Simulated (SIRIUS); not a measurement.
# SbAs (R3m) in SIRIUS: notebook, part 3 of 4

SIRIUS 7.12.0. The steps go on from the part before.

## 5. Equation of state, RPBE, 26.60 Å³/atom

sirius.json

```json
{
  "control": {
    "processing_unit": "cpu",
    "std_evp_solver_name": "lapack",
    "gen_evp_solver_name": "lapack",
    "verbosity": 2,
    "print_forces": false,
    "ortho_rf": true,
    "use_second_variation": true,
    "rmt_max": 3.0,
    "num_bands_to_print": 24,
    "save_wf": true
  },
  "parameters": {
    "electronic_structure_method": "full_potential_lapwlo",
    "xc_functionals": ["XC_GGA_X_RPBE", "XC_GGA_C_PBE"],
    "core_relativity": "dirac",
    "valence_relativity": "iora",
    "num_fv_states": 30,
    "smearing": "fermi_dirac",
    "smearing_width": 0.0018374661,
    "pw_cutoff": 20,
    "gk_cutoff": 3.5,
    "lmax_apw": 10,
    "lmax_rho": 8,
    "lmax_pot": 8,
    "num_mag_dims": 0,
    "auto_rmt": 0,
    "ngridk": [8, 8, 8],
    "shiftk": [0, 0, 0],
    "num_dft_iter": 80,
    "energy_tol": 1e-07,
    "density_tol": 1e-05,
    "use_symmetry": true
  },
  "settings": {"tol_ne": 1e-10},
  "iterative_solver": {"type": "exact"},
  "mixer": {"type": "anderson", "beta": 0.5, "max_history": 8},
  "unit_cell": {
    "lattice_vectors": [
      [3.8412729801, 2.2177599891, 7.0233453433],
      [-3.8412729801, 2.2177599891, 7.0233453433],
      [0.0, -4.4355199781, 7.0233453433]
    ],
    "atom_types": ["As", "Sb"],
    "atom_files": {"As": "As.json", "Sb": "Sb.json"},
    "atoms": {"As": [[0.22910041, 0.22910041, 0.22910041]], "Sb": [[0.77090159, 0.77090159, 0.77090159]]}
  }
}
```

As.json

```json
{
  "name": "arsenic",
  "symbol": "As",
  "number": 33,
  "mass": 74.9216,
  "rmin": 1e-06,
  "rmt": 2.4,
  "nrmt": 800,
  "rinf": 15.07,
  "core": "1s2s2p",
  "valence": [
    {"basis": [{"enu": -0.01, "dme": 0, "n": 0, "auto": 0}, {"enu": -0.01, "dme": 1, "n": 0, "auto": 0}]},
    {"l": 0, "n": 1, "basis": [{"enu": -0.0314, "dme": 0, "n": 0, "auto": 0}]},
    {"l": 1, "n": 2, "basis": [{"enu": 0.09, "dme": 0, "n": 0, "auto": 0}]},
    {"l": 2, "n": 3, "basis": [{"enu": 0.09, "dme": 0, "n": 0, "auto": 0}]},
    {"l": 3, "n": 4, "basis": [{"enu": 0.09, "dme": 0, "n": 0, "auto": 0}]}
  ],
  "lo": [
    {
      "l": 0,
      "basis": [{"enu": -0.0314, "dme": 0, "n": 0, "auto": 0}, {"enu": -0.0314, "dme": 1, "n": 0, "auto": 0}]
    },
    {
      "l": 0,
      "basis": [{"enu": -0.0314, "dme": 1, "n": 0, "auto": 0}, {"enu": -0.0314, "dme": 2, "n": 0, "auto": 0}]
    },
    {
      "l": 0,
      "basis": [{"enu": -6.6608, "dme": 0, "n": 3, "auto": 1}, {"enu": -6.6608, "dme": 1, "n": 3, "auto": 1}]
    },
    {
      "l": 0,
      "basis": [{"enu": -0.0314, "dme": 0, "n": 0, "auto": 0}, {"enu": 2.0519, "dme": 0, "n": 0, "auto": 0}]
    },
    {"l": 1, "basis": [{"enu": 0.09, "dme": 0, "n": 0, "auto": 0}, {"enu": 0.09, "dme": 1, "n": 0, "auto": 0}]},
    {
      "l": 1,
      "basis": [{"enu": -4.6109, "dme": 0, "n": 3, "auto": 1}, {"enu": -4.6109, "dme": 1, "n": 3, "auto": 1}]
    },
    {
      "l": 1,
      "basis": [{"enu": -4.6109, "dme": 1, "n": 3, "auto": 1}, {"enu": 0.09, "dme": 0, "n": 0, "auto": 0}]
    },
    {"l": 1, "basis": [{"enu": 0.09, "dme": 0, "n": 0, "auto": 0}, {"enu": 3.2844, "dme": 0, "n": 0, "auto": 0}]},
    {"l": 2, "basis": [{"enu": 0.09, "dme": 0, "n": 0, "auto": 0}, {"enu": 0.09, "dme": 1, "n": 0, "auto": 0}]},
    {
      "l": 2,
      "basis": [{"enu": -1.2185, "dme": 0, "n": 3, "auto": 1}, {"enu": -1.2185, "dme": 1, "n": 3, "auto": 1}]
    },
    {
      "l": 2,
      "basis": [{"enu": -1.2185, "dme": 1, "n": 3, "auto": 1}, {"enu": 0.09, "dme": 0, "n": 0, "auto": 0}]
    },
    {"l": 2, "basis": [{"enu": 0.09, "dme": 0, "n": 0, "auto": 0}, {"enu": 3.7011, "dme": 0, "n": 0, "auto": 0}]},
    {"l": 3, "basis": [{"enu": 0.09, "dme": 0, "n": 0, "auto": 0}, {"enu": 0.09, "dme": 1, "n": 0, "auto": 0}]},
    {"l": 3, "basis": [{"enu": 0.09, "dme": 0, "n": 0, "auto": 0}, {"enu": 3.1108, "dme": 0, "n": 0, "auto": 0}]}
  ],
  "free_atom": [... radial grid and density of the free atom, the start of the SCF ...]
}
```

Sb.json

```json
{
  "name": "antimony",
  "symbol": "Sb",
  "number": 51,
  "mass": 121.76,
  "rmin": 1e-06,
  "rmt": 2.54,
  "nrmt": 800,
  "rinf": 15.52,
  "core": "1s2s2p3s3p3d",
  "valence": [
    {"basis": [{"enu": -0.01, "dme": 0, "n": 0, "auto": 0}, {"enu": -0.01, "dme": 1, "n": 0, "auto": 0}]},
    {"l": 0, "n": 1, "basis": [{"enu": -0.0081, "dme": 0, "n": 0, "auto": 0}]},
    {"l": 1, "n": 2, "basis": [{"enu": 0.09, "dme": 0, "n": 0, "auto": 0}]},
    {"l": 2, "n": 3, "basis": [{"enu": 0.09, "dme": 0, "n": 0, "auto": 0}]},
    {"l": 3, "n": 4, "basis": [{"enu": 0.09, "dme": 0, "n": 0, "auto": 0}]}
  ],
  "lo": [
    {
      "l": 0,
      "basis": [{"enu": -0.0081, "dme": 0, "n": 0, "auto": 0}, {"enu": -0.0081, "dme": 1, "n": 0, "auto": 0}]
    },
    {
      "l": 0,
      "basis": [{"enu": -5.167, "dme": 0, "n": 4, "auto": 1}, {"enu": -5.167, "dme": 1, "n": 4, "auto": 1}]
    },
    {
      "l": 0,
      "basis": [{"enu": -5.167, "dme": 1, "n": 4, "auto": 1}, {"enu": -0.0081, "dme": 0, "n": 0, "auto": 0}]
    },
    {
      "l": 0,
      "basis": [{"enu": -0.0081, "dme": 0, "n": 0, "auto": 0}, {"enu": 2.472, "dme": 0, "n": 0, "auto": 0}]
    },
    {"l": 1, "basis": [{"enu": 0.09, "dme": 0, "n": 0, "auto": 0}, {"enu": 0.09, "dme": 1, "n": 0, "auto": 0}]},
    {
      "l": 1,
      "basis": [{"enu": -3.455, "dme": 0, "n": 4, "auto": 1}, {"enu": -3.455, "dme": 1, "n": 4, "auto": 1}]
    },
    {"l": 1, "basis": [{"enu": -3.455, "dme": 1, "n": 4, "auto": 1}, {"enu": 0.09, "dme": 0, "n": 0, "auto": 0}]},
    {"l": 1, "basis": [{"enu": 0.09, "dme": 0, "n": 0, "auto": 0}, {"enu": 2.942, "dme": 0, "n": 0, "auto": 0}]},
    {"l": 2, "basis": [{"enu": 0.09, "dme": 0, "n": 0, "auto": 0}, {"enu": 0.09, "dme": 1, "n": 0, "auto": 0}]},
    {
      "l": 2,
      "basis": [{"enu": -0.9618, "dme": 0, "n": 4, "auto": 1}, {"enu": -0.9618, "dme": 1, "n": 4, "auto": 1}]
    },
    {
      "l": 2,
      "basis": [{"enu": -0.9618, "dme": 1, "n": 4, "auto": 1}, {"enu": 0.09, "dme": 0, "n": 0, "auto": 0}]
    },
    {"l": 2, "basis": [{"enu": 0.09, "dme": 0, "n": 0, "auto": 0}, {"enu": 3.314, "dme": 0, "n": 0, "auto": 0}]},
    {"l": 3, "basis": [{"enu": 0.09, "dme": 0, "n": 0, "auto": 0}, {"enu": 0.09, "dme": 1, "n": 0, "auto": 0}]},
    {"l": 3, "basis": [{"enu": 0.09, "dme": 0, "n": 0, "auto": 0}, {"enu": 2.787, "dme": 0, "n": 0, "auto": 0}]}
  ],
  "free_atom": [... radial grid and density of the free atom, the start of the SCF ...]
}
```

sirius_start.json

```json
{
  "control": {
    "processing_unit": "cpu",
    "std_evp_solver_name": "lapack",
    "gen_evp_solver_name": "lapack",
    "verbosity": 1,
    "print_forces": false,
    "ortho_rf": true,
    "use_second_variation": true,
    "rmt_max": 3.0,
    "num_bands_to_print": 24,
    "save_wf": false
  },
  "parameters": {
    "electronic_structure_method": "full_potential_lapwlo",
    "xc_functionals": ["XC_LDA_X", "XC_LDA_C_PW"],
    "core_relativity": "dirac",
    "valence_relativity": "iora",
    "num_fv_states": 30,
    "smearing": "fermi_dirac",
    "smearing_width": 0.0055123983,
    "pw_cutoff": 20,
    "gk_cutoff": 2.8,
    "lmax_apw": 10,
    "lmax_rho": 8,
    "lmax_pot": 8,
    "num_mag_dims": 0,
    "auto_rmt": 0,
    "ngridk": [3, 3, 3],
    "shiftk": [0, 0, 0],
    "num_dft_iter": 30,
    "energy_tol": 0.01,
    "density_tol": 0.05,
    "use_symmetry": true
  },
  "settings": {"tol_ne": 1e-10},
  "iterative_solver": {"type": "exact"},
  "mixer": {"type": "anderson", "beta": 0.5, "max_history": 8},
  "unit_cell": {
    "lattice_vectors": [
      [3.8412729801, 2.2177599891, 7.0233453433],
      [-3.8412729801, 2.2177599891, 7.0233453433],
      [0.0, -4.4355199781, 7.0233453433]
    ],
    "atom_types": ["As", "Sb"],
    "atom_files": {"As": "As.json", "Sb": "Sb.json"},
    "atoms": {"As": [[0.22910041, 0.22910041, 0.22910041]], "Sb": [[0.77090159, 0.77090159, 0.77090159]]}
  }
}
```

The run is started by

```console
> OMP_NUM_THREADS=1 sirius.scf --input=sirius_start.json --output=start.json
> OMP_NUM_THREADS=1 sirius.scf --input=sirius.json --output=output.json --task=1
```

It took 79 s on 1 thread of Arm Neoverse V2, shared host; peak memory 0.62 GiB.

Results (log left out):

* Free energy: -237969.0226 eV
* Band gap on the k mesh: none (metal or under the smearing width)
* All electrons inside the program's atomic spheres: Sb 48.78; As 31.40 (radii As 2.4, Sb 2.54 bohr)

## 6. Equation of state, RPBE, 27.13 Å³/atom (volume scaled by 1.02)

Changes to sirius.json since step 5:

```diff
@@ -40,5 +40,5 @@
     "lattice_vectors": [
-      [3.8412729801, 2.2177599891, 7.0233453433],
-      [-3.8412729801, 2.2177599891, 7.0233453433],
-      [0.0, -4.4355199781, 7.0233453433]
+      [3.8667126152, 2.2324475695, 7.0698589197],
+      [-3.8667126152, 2.2324475695, 7.0698589197],
+      [0.0, -4.4648951386, 7.0698589197]
     ],
```

As.json

```json
{
  "name": "arsenic",
  "symbol": "As",
  "number": 33,
  "mass": 74.9216,
  "rmin": 1e-06,
  "rmt": 2.4,
  "nrmt": 800,
  "rinf": 15.07,
  "core": "1s2s2p",
  "valence": [
    {"basis": [{"enu": -0.02, "dme": 0, "n": 0, "auto": 0}, {"enu": -0.02, "dme": 1, "n": 0, "auto": 0}]},
    {"l": 0, "n": 1, "basis": [{"enu": -0.0414, "dme": 0, "n": 0, "auto": 0}]},
    {"l": 1, "n": 2, "basis": [{"enu": 0.08, "dme": 0, "n": 0, "auto": 0}]},
    {"l": 2, "n": 3, "basis": [{"enu": 0.08, "dme": 0, "n": 0, "auto": 0}]},
    {"l": 3, "n": 4, "basis": [{"enu": 0.08, "dme": 0, "n": 0, "auto": 0}]}
  ],
  "lo": [
    {
      "l": 0,
      "basis": [{"enu": -0.0414, "dme": 0, "n": 0, "auto": 0}, {"enu": -0.0414, "dme": 1, "n": 0, "auto": 0}]
    },
    {
      "l": 0,
      "basis": [{"enu": -0.0414, "dme": 1, "n": 0, "auto": 0}, {"enu": -0.0414, "dme": 2, "n": 0, "auto": 0}]
    },
    {
      "l": 0,
      "basis": [{"enu": -6.6708, "dme": 0, "n": 3, "auto": 1}, {"enu": -6.6708, "dme": 1, "n": 3, "auto": 1}]
    },
    {
      "l": 0,
      "basis": [{"enu": -0.0414, "dme": 0, "n": 0, "auto": 0}, {"enu": 2.0419, "dme": 0, "n": 0, "auto": 0}]
    },
    {"l": 1, "basis": [{"enu": 0.08, "dme": 0, "n": 0, "auto": 0}, {"enu": 0.08, "dme": 1, "n": 0, "auto": 0}]},
    {
      "l": 1,
      "basis": [{"enu": -4.6209, "dme": 0, "n": 3, "auto": 1}, {"enu": -4.6209, "dme": 1, "n": 3, "auto": 1}]
    },
    {
      "l": 1,
      "basis": [{"enu": -4.6209, "dme": 1, "n": 3, "auto": 1}, {"enu": 0.08, "dme": 0, "n": 0, "auto": 0}]
    },
    {"l": 1, "basis": [{"enu": 0.08, "dme": 0, "n": 0, "auto": 0}, {"enu": 3.2744, "dme": 0, "n": 0, "auto": 0}]},
    {"l": 2, "basis": [{"enu": 0.08, "dme": 0, "n": 0, "auto": 0}, {"enu": 0.08, "dme": 1, "n": 0, "auto": 0}]},
    {
      "l": 2,
      "basis": [{"enu": -1.2285, "dme": 0, "n": 3, "auto": 1}, {"enu": -1.2285, "dme": 1, "n": 3, "auto": 1}]
    },
    {
      "l": 2,
      "basis": [{"enu": -1.2285, "dme": 1, "n": 3, "auto": 1}, {"enu": 0.08, "dme": 0, "n": 0, "auto": 0}]
    },
    {"l": 2, "basis": [{"enu": 0.08, "dme": 0, "n": 0, "auto": 0}, {"enu": 3.6911, "dme": 0, "n": 0, "auto": 0}]},
    {"l": 3, "basis": [{"enu": 0.08, "dme": 0, "n": 0, "auto": 0}, {"enu": 0.08, "dme": 1, "n": 0, "auto": 0}]},
    {"l": 3, "basis": [{"enu": 0.08, "dme": 0, "n": 0, "auto": 0}, {"enu": 3.1008, "dme": 0, "n": 0, "auto": 0}]}
  ],
  "free_atom": [... radial grid and density of the free atom, the start of the SCF ...]
}
```

Sb.json

```json
{
  "name": "antimony",
  "symbol": "Sb",
  "number": 51,
  "mass": 121.76,
  "rmin": 1e-06,
  "rmt": 2.54,
  "nrmt": 800,
  "rinf": 15.52,
  "core": "1s2s2p3s3p3d",
  "valence": [
    {"basis": [{"enu": -0.02, "dme": 0, "n": 0, "auto": 0}, {"enu": -0.02, "dme": 1, "n": 0, "auto": 0}]},
    {"l": 0, "n": 1, "basis": [{"enu": -0.0181, "dme": 0, "n": 0, "auto": 0}]},
    {"l": 1, "n": 2, "basis": [{"enu": 0.08, "dme": 0, "n": 0, "auto": 0}]},
    {"l": 2, "n": 3, "basis": [{"enu": 0.08, "dme": 0, "n": 0, "auto": 0}]},
    {"l": 3, "n": 4, "basis": [{"enu": 0.08, "dme": 0, "n": 0, "auto": 0}]}
  ],
  "lo": [
    {
      "l": 0,
      "basis": [{"enu": -0.0181, "dme": 0, "n": 0, "auto": 0}, {"enu": -0.0181, "dme": 1, "n": 0, "auto": 0}]
    },
    {
      "l": 0,
      "basis": [{"enu": -5.177, "dme": 0, "n": 4, "auto": 1}, {"enu": -5.177, "dme": 1, "n": 4, "auto": 1}]
    },
    {
      "l": 0,
      "basis": [{"enu": -5.177, "dme": 1, "n": 4, "auto": 1}, {"enu": -0.0181, "dme": 0, "n": 0, "auto": 0}]
    },
    {
      "l": 0,
      "basis": [{"enu": -0.0181, "dme": 0, "n": 0, "auto": 0}, {"enu": 2.462, "dme": 0, "n": 0, "auto": 0}]
    },
    {"l": 1, "basis": [{"enu": 0.08, "dme": 0, "n": 0, "auto": 0}, {"enu": 0.08, "dme": 1, "n": 0, "auto": 0}]},
    {
      "l": 1,
      "basis": [{"enu": -3.465, "dme": 0, "n": 4, "auto": 1}, {"enu": -3.465, "dme": 1, "n": 4, "auto": 1}]
    },
    {"l": 1, "basis": [{"enu": -3.465, "dme": 1, "n": 4, "auto": 1}, {"enu": 0.08, "dme": 0, "n": 0, "auto": 0}]},
    {"l": 1, "basis": [{"enu": 0.08, "dme": 0, "n": 0, "auto": 0}, {"enu": 2.932, "dme": 0, "n": 0, "auto": 0}]},
    {"l": 2, "basis": [{"enu": 0.08, "dme": 0, "n": 0, "auto": 0}, {"enu": 0.08, "dme": 1, "n": 0, "auto": 0}]},
    {
      "l": 2,
      "basis": [{"enu": -0.9718, "dme": 0, "n": 4, "auto": 1}, {"enu": -0.9718, "dme": 1, "n": 4, "auto": 1}]
    },
    {
      "l": 2,
      "basis": [{"enu": -0.9718, "dme": 1, "n": 4, "auto": 1}, {"enu": 0.08, "dme": 0, "n": 0, "auto": 0}]
    },
    {"l": 2, "basis": [{"enu": 0.08, "dme": 0, "n": 0, "auto": 0}, {"enu": 3.304, "dme": 0, "n": 0, "auto": 0}]},
    {"l": 3, "basis": [{"enu": 0.08, "dme": 0, "n": 0, "auto": 0}, {"enu": 0.08, "dme": 1, "n": 0, "auto": 0}]},
    {"l": 3, "basis": [{"enu": 0.08, "dme": 0, "n": 0, "auto": 0}, {"enu": 2.777, "dme": 0, "n": 0, "auto": 0}]}
  ],
  "free_atom": [... radial grid and density of the free atom, the start of the SCF ...]
}
```

Changes to sirius_start.json since step 5:

```diff
@@ -40,5 +40,5 @@
     "lattice_vectors": [
-      [3.8412729801, 2.2177599891, 7.0233453433],
-      [-3.8412729801, 2.2177599891, 7.0233453433],
-      [0.0, -4.4355199781, 7.0233453433]
+      [3.8667126152, 2.2324475695, 7.0698589197],
+      [-3.8667126152, 2.2324475695, 7.0698589197],
+      [0.0, -4.4648951386, 7.0698589197]
     ],
```

Potentials or basis: all-electron FP-LAPW, apw+lo standard.

The run is started by

```console
> OMP_NUM_THREADS=1 sirius.scf --input=sirius_start.json --output=start.json
> OMP_NUM_THREADS=1 sirius.scf --input=sirius.json --output=output.json --task=1
```

Run time: 81 s. Hardware: 1 thread of Arm Neoverse V2, shared host; peak memory 0.63 GiB.

The run converged. Its results:

```yaml
Free_energy: -237969.0359 eV
Band_gap_on_the_k_mesh: none (metal or under the smearing width)
All_electrons_inside_the_program's_atomic_spheres: Sb 48.76; As 31.38 (radii As 2.4, Sb 2.54 bohr)
```

[end of part 3 of 4]
